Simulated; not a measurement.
# A bilayer of two MgCl₂ sheets: a line through a two-coordinate scan, part 3 of 3

How does the energy of a bilayer of two MgCl₂ sheets (6 atoms in the cell) vary with slide of the upper layer along the long diagonal of the hexagonal surface cell, from Cl4 above Cl3, at distance between the facing planes of atoms = 2.81 Å?

DFT PBE+D3(BJ), scalar-relativistic, plane waves, PAW.

**12. A run with other settings**

input.yaml reads:

```yaml
crystal:
  lattice:
    - [3.6250037748, 0.0, 0.0]
    - [-1.8125018874, 3.1393453578, 0.0]
    - [0.0, 0.0, 23.0297304978]
  atoms:
    - { symbol: Cl, position: [0.6666666667, 0.3333333333, 0.1953995945] }
    - { symbol: Mg, position: [0.0, 0.0, 0.2554277665] }
    - { symbol: Cl, position: [0.3333333333, 0.6666666667, 0.3154559386] }
    - { symbol: Cl, position: [1.0, 0.0, 0.4374721298] }
    - { symbol: Mg, position: [0.3333333333, -0.3333333333, 0.4975003018] }
    - { symbol: Cl, position: [0.6666666667, 0.3333333333, 0.5575284739] }
basis:
  ecutwfc: 420
kpoints:
  mp_grid: { grid: [9, 9, 1] }
hamiltonian:
  xc: pbe
  dispersion: d3bj
  hubbard: { sites: [{ species: Mg, l: f, u_eff: 4.0 }] }
scf:
  occupations: { method: gaussian, width: 0.05 }
  max_iter: 60
output:
  forces: true
  eigenvalues: true
efield:
  axis: 3
  dipole_correction: true
  ramp_width: 0.04
```

The run is started by

```
$ dft run input.yaml --threads 1 --pin off --max-ram 3072MiB --backend cpu --events-out ev --progress --plain --runs-dir out
```

Standard output:

```text
Error: inconsistent input (hamiltonian.hubbard.sites[].l, hamiltonian.hubbard.sites[].shell): the file of Mg doesn't list 4f, and it can't be added: PBE doesn't bind the shell 4f of the free atom, whose level lies at +1.07 eV. Type an atom or ion with it (hamiltonian.pseudopotentials.projection_atoms), take another file or name another shell
```

It took 0.09 s on 1 thread of Arm Neoverse V1, shared host; peak memory 0.072 GiB.

**13. Why it ended so**

Nothing was computed: the input was turned down at the start. It says: «inconsistent input (hamiltonian.hubbard.sites[].l, hamiltonian.hubbard.sites[].shell): the file of Mg doesn't list 4f, and it can't be added: PBE doesn't bind the shell 4f of the free atom, whose level lies at +1.07 eV ...»

In the input, hamiltonian.hubbard.sites is [{species: Mg, l: f, u_eff: 4.0}]. There is no such shell to put a U on.

Remedy: delete hamiltonian.hubbard.sites.

**14. Grid point (4.88 Å, 2.81 Å)**

input.yaml reads:

```yaml
crystal:
  lattice:
    - [3.6250037748, 0.0, 0.0]
    - [-1.8125018874, 3.1393453578, 0.0]
    - [0.0, 0.0, 23.0297304978]
  atoms:
    - { symbol: Cl, position: [0.6666666667, 0.3333333333, 0.1953995945] }
    - { symbol: Mg, position: [0.0, 0.0, 0.2554277665] }
    - { symbol: Cl, position: [0.3333333333, 0.6666666667, 0.3154559386] }
    - { symbol: Cl, position: [1.1111111111, -0.1111111111, 0.4374721298] }
    - { symbol: Mg, position: [0.4444444444, -0.4444444444, 0.4975003018] }
    - { symbol: Cl, position: [0.7777777778, 0.2222222222, 0.5575284739] }
basis:
  ecutwfc: 420
kpoints:
  mp_grid: { grid: [9, 9, 1] }
hamiltonian:
  xc: pbe
  dispersion: d3bj
scf:
  occupations: { method: gaussian, width: 0.05 }
output:
  forces: true
  eigenvalues: true
efield:
  axis: 3
  dipole_correction: true
  ramp_width: 0.04
```

The run is started by

```
$ dft run input.yaml --threads 1 --pin off --max-ram 3072MiB --backend cpu --events-out ev --progress --plain --runs-dir out
```

Standard output, cut to the lines that bear on the results:

```text
Warning: RAYON_NUM_THREADS=1 ignored (pool sized by the plan → 1); use --threads N
[...]
[... 4 set-up lines as earlier in the session ...]
[...]
Crystal: 6 atoms, lattice volume = 262.082 Å³
[...]
--- Forces (eV/Å), atoms counted from 1 ---
  atom   1  Cl     0.00512783    -0.00296055     0.00943298
  atom   2  Mg    -0.00193061     0.00111464     0.00688369
  atom   3  Cl     0.13497174    -0.07792597    -0.33739721
  atom   4  Cl    -0.13497146     0.07792581     0.33739695
  atom   5  Mg     0.00193051    -0.00111458    -0.00688720
  atom   6  Cl    -0.00512782     0.00296055    -0.00942779
[...]
--- Band table (eV; the first three rows and the last of 25) ---
[...]
```

Wall time 18 s (1 thread of Arm Neoverse V1, shared host); peak memory 0.45 GiB.

This gives gap on the mesh 5.69 eV; ionisation potential 7.97 eV; electron affinity 2.28 eV.

That is −5.3 meV/Å² from the zero.

**15. Point (5.58 Å, 2.81 Å)**

Changes to input.yaml since step 14:

```diff
@@ -9,5 +9,5 @@
     - { symbol: Cl, position: [0.3333333333, 0.6666666667, 0.3154559386] }
-    - { symbol: Cl, position: [1.1111111111, -0.1111111111, 0.4374721298] }
-    - { symbol: Mg, position: [0.4444444444, -0.4444444444, 0.4975003018] }
-    - { symbol: Cl, position: [0.7777777778, 0.2222222222, 0.5575284739] }
+    - { symbol: Cl, position: [1.2222222222, -0.2222222222, 0.4374721298] }
+    - { symbol: Mg, position: [0.5555555556, -0.5555555556, 0.4975003018] }
+    - { symbol: Cl, position: [0.8888888889, 0.1111111111, 0.5575284739] }
 basis:
```

The run is started by

```
$ dft run input.yaml --threads 1 --pin off --max-ram 3072MiB --backend cpu --events-out ev --progress --plain --runs-dir out
```

Standard output, cut to the lines that bear on the results:

```text
[...]
SCF converged after 6 iterations
Free energy (F): -8177.729710 eV
[...]
E sigma→0 (E₀):  -8177.729710 eV
Fermi energy:    0.138950 eV
Dipole field:    D = 0.000003 V/Å  (p = 0.000004 e·Å, saw-weighted, corrected)
Work function:   Φ+ = 5.0582 eV   Φ− = 5.0583 eV
Levels:          The Fermi level and band energies are counted from a zero that moves with the ramp; work functions are not
[...]
--- Forces (eV/Å), atoms counted from 1 ---
  atom   1  Cl     0.00634309    -0.00366218     0.00856170
  atom   2  Mg    -0.00411718     0.00237706    -0.03701451
  atom   3  Cl     0.20143493    -0.11629851    -0.79701528
  atom   4  Cl    -0.20143485     0.11629847     0.79700561
  atom   5  Mg     0.00411697    -0.00237694     0.03702631
  atom   6  Cl    -0.00634248     0.00366183    -0.00856624
[...]
--- Band table (eV; the first three rows and the last of 25) ---
[...]
```

Run time: 18 s. Hardware: 1 thread of Arm Neoverse V1, shared host; peak memory 0.45 GiB.

This gives gap on the mesh 5.47 eV; ionisation potential 7.80 eV; electron affinity 2.32 eV.

On the map this point reads 8.1 meV/Å².

**16. The line in numbers**

What follows sums up all 3 parts.

```
slide of the upper layer along the long diagonal of the hexagonal surface cell, from Cl4 above Cl3 (Å)  step  energy (meV/Å²)  slope (meV/Å² per Å)  band gap on the k-mesh (eV)  binding energy against the separate layers (meV/Å²)
                                                                                                  0.00     3             16.7                   0.0                         5.38                                                 16.7
                                                                                                  0.70     4              8.1                 −20.8                         5.48                                                  8.1
                                                                                                  1.40     6             −5.4                 −14.1                         5.68                                                 −5.4
                                                                                                  2.09     7            −10.0                   0.0                         5.79                                                −10.0
                                                                                                  2.79     9             −8.3                   2.8                         5.76                                                 −8.3
                                                                                                  3.49    10             −8.1                  −2.5                         5.77                                                 −8.1
                                                                                                  4.19    11             −9.8                   0.0                         5.81                                                 −9.8
                                                                                                  4.88    14             −5.3                  14.0                         5.69                                                 −5.3
                                                                                                  5.58    15              8.1                  20.7                         5.47                                                  8.1
```

Energies count from the two layers apart. Slopes come from the forces (and the stress, where the cell changes), not from differences of energies.

| run | outcome |
| --- | --- |
| step 5, run with mp_grid.grid [7, 7, 1], scf.algorithm direct_min (against step 4) | 0.0 meV/atom |
| step 8, run with mp_grid.grid [14, 14, 1] (against step 7) | 0.0 meV/atom |
| step 12, run with hubbard.sites [{species: Mg, l: f, u_eff: 4.0}] (against step 11) | refused |

In words: The lowest point of the line is at 2.09 Å, −10.0 meV/Å² from the zero. The line crosses 2 dips; the next, at 4.19 Å, lies 0.21 meV/Å² higher. Energies and slopes round the minimum, fitted together, put the minimum at 2.093 Å, with a curvature of about 14 meV/Å² per Å². The highest point computed, at 0.00 Å, lies 26.7 meV/Å² above the lowest. This is one cut through a surface in two coordinates; the map's lowest point lies off it.

These are semilocal Kohn-Sham gaps, which aren't the measured quantity. Such gaps usually fall short of the measured ones.
